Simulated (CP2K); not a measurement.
This CP2K 2026.2 run on CaCd needs a look.

The input cacd_scf.inp:

```
&GLOBAL
  PROJECT cacd_scf
  RUN_TYPE ENERGY_FORCE
  PRINT_LEVEL LOW
&END GLOBAL
&FORCE_EVAL
  METHOD QS
  STRESS_TENSOR ANALYTICAL
  &DFT
    BASIS_SET_FILE_NAME BASIS_MOLOPT
    POTENTIAL_FILE_NAME GTH_POTENTIALS
    &MGRID
      CUTOFF 450
      REL_CUTOFF 60
      NGRIDS 4
    &END MGRID
    &QS
      METHOD GPW
      EPS_DEFAULT 1.0E-3
    &END QS
    &KPOINTS
      SCHEME MONKHORST-PACK 5 5 5
      GAMMA_CENTERED T
      SYMMETRY T
      SYMMETRY_BACKEND SPGLIB
    &END KPOINTS
    &SCF
      SCF_GUESS ATOMIC
      EPS_SCF 1.0E-6
      MAX_SCF 75
      ADDED_MOS 10
      CHOLESKY OFF
      EPS_EIGVAL 1.0E-7
      &DIAGONALIZATION ON
        ALGORITHM STANDARD
      &END DIAGONALIZATION
      &MIXING ON
        METHOD BROYDEN_MIXING
        ALPHA 0.4
        BETA 1.5
        NBUFFER 8
      &END MIXING
    &END SCF
    &XC
      &XC_FUNCTIONAL
        &GGA_X_RPW86
        &END GGA_X_RPW86
        &GGA_C_PBE
        &END GGA_C_PBE
      &END XC_FUNCTIONAL
      &VDW_POTENTIAL
        POTENTIAL_TYPE PAIR_POTENTIAL
        &PAIR_POTENTIAL
          TYPE DFTD4
          REFERENCE_FUNCTIONAL rPW86PBE
          D4_CUTOFF 20
        &END PAIR_POTENTIAL
      &END VDW_POTENTIAL
    &END XC
    &PRINT
      &KPOINTS ON
      &END KPOINTS
      &MULLIKEN ON
        &EACH
          QS_SCF 0
          GEO_OPT 0
          CELL_OPT 0
          MD 0
        &END EACH
        ADD_LAST NUMERIC
      &END MULLIKEN
      &MO ON
        ENERGIES T
        OCCUPATION_NUMBERS T
        &EACH
          QS_SCF 0
          GEO_OPT 0
          CELL_OPT 0
          MD 0
        &END EACH
        ADD_LAST NUMERIC
      &END MO
      &LOWDIN ON
        &EACH
          QS_SCF 0
          GEO_OPT 0
          CELL_OPT 0
          MD 0
        &END EACH
        ADD_LAST NUMERIC
      &END LOWDIN
      &HIRSHFELD ON
        SHAPE_FUNCTION DENSITY
        &EACH
          QS_SCF 0
          GEO_OPT 0
          CELL_OPT 0
          MD 0
        &END EACH
        ADD_LAST NUMERIC
      &END HIRSHFELD
    &END PRINT
  &END DFT
  &SUBSYS
    &CELL
      A 3.8092603100 0.0000000000 0.0000000000
      B 0.0000000000 3.8092603100 0.0000000000
      C 0.0000000000 0.0000000000 3.8092603100
      PERIODIC XYZ
    &END CELL
    &COORD
      SCALED
      Cd  0.5000000000 0.5000000000 0.5000000000
      Ca  0.0000000000 0.0000000000 0.0000000000
    &END COORD
    &KIND Cd
      BASIS_SET DZVP-MOLOPT-SR-GTH-q12
      POTENTIAL GTH-PBE-q12
    &END KIND
    &KIND Ca
      BASIS_SET DZVP-MOLOPT-SR-GTH-q10
      POTENTIAL GTH-PBE-q10
    &END KIND
    &PRINT
      &ATOMIC_COORDINATES ON
      &END ATOMIC_COORDINATES
      &CELL ON
      &END CELL
    &END PRINT
  &END SUBSYS
  &PRINT
    &FORCES ON
    &END FORCES
    &STRESS_TENSOR ON
    &END STRESS_TENSOR
  &END PRINT
&END FORCE_EVAL
```

Potentials or basis: GTH_POTENTIALS Cd GTH-PBE-q12, Ca GTH-PBE-q10; DZVP-MOLOPT-SR-GTH basis.

Run with:

```bash
$ OMP_NUM_THREADS=1 cp2k.psmp -i cacd_scf.inp -o cacd_scf.out
```

cacd_scf.out:

```text

 CP2K| version string:                                       CP2K version 2026.2
 CP2K| Input file name                                              cacd_scf.inp

 GLOBAL| Force Environment number                                              1
 GLOBAL| Basis set file name                                        BASIS_MOLOPT
 GLOBAL| Potential file name                                      GTH_POTENTIALS
 GLOBAL| MM Potential file name                                     MM_POTENTIAL
 GLOBAL| Coordinate file name                                      __STD_INPUT__
 GLOBAL| Method name                                                        CP2K
 GLOBAL| Project name                                                   cacd_scf
 GLOBAL| Run type                                                   ENERGY_FORCE
 GLOBAL| FFT library                                                       FFTW3
 GLOBAL| Diagonalization library                                       ScaLAPACK
 GLOBAL| Cholesky decomposition library                                ScaLAPACK
 GLOBAL| DGEMM library                                                      BLAS
[... 196 lines left out ...]
  Self energy of the core charge distribution:               -146.18954337335336
  Core Hamiltonian energy:                                     40.45151039345865
  Hartree energy:                                              33.66756768955948
  Exchange-correlation energy:                                -11.96290554505982
  Dispersion energy:                                           -0.01746979513108

  Total energy:                                               -84.05084063052612

 *******************************************************************************
 *   ___                                                                       *
 *  /   \                                                                      *
 * [ABORT]                                                                     *
 *  \___/     SCF run NOT converged. To continue the calculation regardless,   *
 *    |             please set the keyword IGNORE_CONVERGENCE_FAILURE.         *
 *  O/|                                                                        *
 * /| |                                                                        *
 * / \                                                            qs_scf.F:702 *
 *******************************************************************************

 ===== Routine Calling Stack =====

            4 scf_env_do_scf
            3 qs_energies
            2 qs_forces
            1 CP2K
```

Task: What happened, and what is wrong with the input?

Result: The run did not converge. The input holds a flaw that was put in on purpose: integral threshold far too loose (eps_default = 1.0E-3).

Cost: the rPW86PBE+D4 single point behind this (2 atoms in its input) lasted 16 s of wall time on one thread of Intel Xeon 6975P-C (Granite Rapids). The host was shared with other jobs, which can slow a run.
